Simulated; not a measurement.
Input for the program (plane-wave DFT, PAW):

```yaml
crystal:
  lattice:
    - [3.88, 0.0, 0.0]
    - [0.0, 3.88, 0.0]
    - [0.0, 0.0, 3.88]
  atoms:
    - { symbol: Nb, position: [0.0, 0.0, 0.0] }
    - { symbol: Ru, position: [0.0, 0.5, 0.5] }
    - { symbol: Ru, position: [0.5, 0.0, 0.5] }
    - { symbol: Ru, position: [0.5, 0.5, 0.0] }
basis:
  ecutwfc: 420
kpoints:
  mp_grid: { grid: [12, 12, 12] }
hamiltonian:
  xc: pbe
scf:
  occupations: { method: gaussian, width: 0.1 }
output:
  forces: true
  stress: true
  eigenvalues: true
relax:
  adjacent_minimum: "off"
  f_tol: 0.005
  max_steps: 80
  cell: { stress_tol: 0.05 }
```

Command:
```bash
dft run input.yaml --threads 1 --pin off --max-ram 2560MiB --backend cpu --events-out ev --progress --plain --runs-dir out
```

Computed with DFT PBE, scalar-relativistic, plane waves, PAW.

Part of what the program printed, abridged (final results; tables in files aren't shown):

```
SCF 5 converged in 8 iterations: F = -22188.896359 eV  dr2 = 8.46e-17
SCF converged after 8 iterations
Free energy (F): -22188.896359 eV
Harris-Foulkes:  -22188.896359 eV  (|F-HF|=7.28e-12)
Internal energy: -22188.875696 eV  (E = F + TS)
E sigma→0 (E₀):  -22188.886027 eV
Entropy (-TS):   -0.020663 eV (-5.166 meV/atom)
Fermi energy:    21.422556 eV
--- Per-component energies (eV) ---
  E_band       = -260.978971
  E_kinetic    = 1939.147841
  E_local      = -4673.483696  (includes V_loc(G=0)·N_el)
  E_nonlocal   = 1148.589312
  E_hartree    = 1514.811632
  E_xc         = -747.885516
  E_vxc        = -931.496538  (∫ρ·V_xc dr)
  E_paw        = -13455.852813  (= ΣΔE_a)
  E_vpaw       = -773.358654  (= ΣTr[D̂ρ^β])
  E_aug_tail   = -0.000501  (compensation charges beyond the density's cutoff)
  E_ewald      = -7914.201955
  E_smearing   = -0.020663  (= −TS)
--- Forces (eV/Å), atoms counted from 1 ---
  atom   1  Nb     0.00000000     0.00000000     0.00000000
  atom   2  Ru     0.00000000     0.00000000     0.00000000
  atom   3  Ru     0.00000000     0.00000000     0.00000000
  atom   4  Ru     0.00000000     0.00000000     0.00000000
--- Stress (GPa, compression-positive) ---
       -0.006032       0.000000       0.000000
        0.000000      -0.006032       0.000000
        0.000000       0.000000      -0.006032
  P = ⅓ Tr σ = -0.0060 GPa (-0.060 kbar)
--- Band table (eV; the first three rows and the last of 84) ---
  k-point 0: bands = ["-51.0330", "-50.9035", "-50.9035", "-33.3466", "-21.2650", "-21.2650", "-21.2650", "-20.8910", "-20.8910", "-20.8910", "-20.7129", "-20.7129", "-20.7129", "-9.4057", "-9.4057", "-9.4057", "14.2864", "15.8533", "15.8533", "15.9960", "16.4369", "16.4369", "16.4369", "19.6768", "19.6768", "19.6768", "21.8749", "21.8749", "23.1629", "23.6673", "23.6673", "23.6673", "24.9797", "24.9797", "25.3542", "25.3542", "25.3542"]
  k-point 1: bands = ["-51.0311", "-50.9055", "-50.9035", "-33.3467", "-21.2595", "-21.2595", "-21.2557", "-20.8927", "-20.8927", "-20.8917", "-20.7225", "-20.7167", "-20.7167", "-9.4113", "-9.4071", "-9.4071", "14.3830", "15.9184", "15.9276", "16.0588", "16.4786", "16.5057", "16.5057", "19.6036", "19.7264", "19.7264", "21.7937", "21.8916", "23.0762", "23.2452", "23.2452", "23.6676", "24.6532", "24.8999", "25.0419", "25.0419", "25.2527"]
  k-point 2: bands = ["-51.0254", "-50.9111", "-50.9034", "-33.3471", "-21.2436", "-21.2436", "-21.2286", "-20.8982", "-20.8982", "-20.8935", "-20.7506", "-20.7271", "-20.7271", "-9.4268", "-9.4110", "-9.4110", "14.6654", "16.0984", "16.1432", "16.2449", "16.6023", "16.7106", "16.7106", "19.3953", "19.8713", "19.8713", "21.5622", "21.9354", "22.3834", "22.3834", "22.8162", "23.6684", "23.8479", "24.5348", "24.5348", "24.6948", "24.9233"]
  k-point 83: bands = ["-50.9459", "-50.9459", "-50.9459", "-33.3432", "-21.4622", "-21.2014", "-21.2014", "-21.2014", "-20.7548", "-20.7548", "-20.7016", "-20.7016", "-20.7016", "-9.4282", "-9.4282", "-9.4282", "16.1472", "16.1472", "16.1472", "16.4299", "19.1889", "19.1889", "19.1889", "19.5855", "19.5855", "19.5855", "19.9855", "19.9855", "22.4421", "23.0031", "23.0031", "23.0031", "23.2062", "23.2062", "23.2062", "24.8084", "24.8084"]
--- Relaxed structure (4 steps of the walk, 3 accepted, 1 SCFs on fresh bases) ---
  F+E_penalty+E_count = -22188.89635861 eV   max|allowed force component| = 7.921e-30 eV/Å   (the final SCF, on the basis selected at the relaxed cell)
  cell:  # Å, volume = 59.0423 Å³
    - [3.89392547, 0.0, 0.0]
    - [0.0, 3.89392547, 0.0]
    - [0.0, 0.0, 3.89392547]
  atoms:
    - { symbol: Nb, position: [0.0, 0.0, 0.0] }
    - { symbol: Ru, position: [0.0, 0.5, 0.5] }
    - { symbol: Ru, position: [0.5, 0.0, 0.5] }
    - { symbol: Ru, position: [0.5, 0.5, 0.0] }
```

The relaxation met its thresholds.

Time: 44 s on 1 thread of Intel(R) Xeon(R) Platinum 8259CL CPU @ 2.50GHz (Skylake/Cascade Lake) (shared host), peak memory 0.68 GiB.